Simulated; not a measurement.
MgSe (started from an entry of an open crystallographic database), relaxed with r2SCAN, was run under altered settings. All numbers are computed, without spin polarisation but where a row says otherwise.

```yaml
crystal:
  lattice:
    - [0.00000, 2.73628, 2.73628]
    - [2.73628, 0.00000, 2.73628]
    - [2.73628, 2.73628, 0.00000]
  atoms:
    - { symbol: Mg, position: [0.00000, 0.00000, 0.00000] }
    - { symbol: Se, position: [0.50000, 0.50000, 0.50000] }
```

The base run's other keys:
```yaml
kpoints:
  mp_grid: { grid: [4, 4, 4] }
hamiltonian:
  xc: hse06
scf:
  occupations: { method: fixed }
  n_extra_bands: 4
```

It takes 11 iterations with 821 plane waves at 420 eV and 8 k points, and leaves a mean stress of +0.13 GPa. The gap over this mesh is 2.652 eV.

Outcomes, with energy and stress as changes against the base:
```tsv
setting	outcome	ΔF (meV/atom)	Δ mean stress (GPa)	gap on the mesh (eV)	iterations
PBE hybrid, exx coeff 0.4, omega 0.2078 1/Å	converged	–	-0.8	3.206	15
PBE hybrid, exx coeff -0.2, omega 0.3 1/Å	refused	–	–	–	–
hamiltonian.xc: pbe0	converged	–	0.0	3.363	12
PBE hybrid, exx coeff 0.15, omega 0.1 1/Å	converged	–	+0.5	2.484	10
scf.occupations: cold 1.5	converged	0.0	0.0	2.652	25
```
A dash marks a value that wasn't obtained or can't be compared. Stress is positive in compression.

- PBE hybrid, exx coeff 0.4, omega 0.2078 1/Å. That is 40 % exact exchange, screened with ω = 0.2078 1/Å, against HSE06's 25 % screened at 0.208 1/Å. The mean stress moves by -0.8 GPa and the gap on the mesh by +0.555 eV (to 3.206). Totals of different functionals aren't comparable.
- PBE hybrid, exx coeff -0.2, omega 0.3 1/Å. The program doesn't start. Error: invalid value for `hamiltonian.xc.exx.coeff`: must be finite and in (0, 1]; got -0.2
- hamiltonian.xc: pbe0. The mean stress moves by 0.0 GPa and the gap on the mesh by +0.711 eV (to 3.363). It's another functional on the same cell, so totals aren't comparable.
- PBE hybrid, exx coeff 0.15, omega 0.1 1/Å. That is 15 % exact exchange, screened with ω = 0.1 1/Å, against HSE06's 25 % screened at 0.208 1/Å. The mean stress moves by +0.5 GPa and the gap on the mesh by -0.168 eV (to 2.484). Totals of different functionals aren't comparable. The program warns that on this mesh the truncation of the exchange isn't bounded, so part of the change can be an error of the mesh.

Within 1 meV an atom, 0.1 GPa and 0.005 eV of the base stay: scf.occupations: cold 1.5.

Spin-orbit coupling is left out.

The stress of a hybrid is loosely converged in these runs.

The meshes of the hybrids are coarse, so their gaps aren't converged to the digits shown.

Time and hardware: 5 of the runs behind this (inputs of 2 atoms) took 9.1 to 11 s of wall time each (median 10 s), on 4 threads (processor not recorded). Among them: HSE06 single point, 10 s. Launch command: `dft run input.yaml --threads 4 --pin off --max-ram 3686MiB --backend cpu --events-out ev --progress --plain --runs-dir out`. The program was a development build.
